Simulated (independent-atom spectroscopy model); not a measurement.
# Ion backscattering of CaGaN

Material: CaGaN, density 4.269 g/cm³ (from a cell in the Crystallography Open Database). Calculated for a thin film: kinematic factor at the mean atomic weight, Rutherford cross section in the laboratory frame with L'Ecuyer screening, area = atoms × cross section. Energy loss, isotope splitting and nuclear resonances are left out, resolution is ideal, and atoms about as light as the ion give no peak.

Conditions: 2 MeV ⁴He ions, scattering angle 160°.

| energy (keV) | assignment | relative intensity | kinematic factor | cross section (b/sr) |
| --- | --- | --- | --- | --- |
| 639 | N | 4.4 | 0.3194 | 0.0574 |
| 1356 | Ca | 41.2 | 0.6779 | 0.539 |
| 1600 | Ga | 100.0 | 0.8001 | 1.31 |

Problem. How do the shares of the listed intensity compare with the atomic fractions?

Solution. Ga: 68.7 % of the intensity, 33.3 % of the atoms; Ca: 28.3 % of the intensity, 33.3 % of the atoms; N: 3.0 % of the intensity, 33.3 % of the atoms. The Rutherford cross section grows roughly as Z².
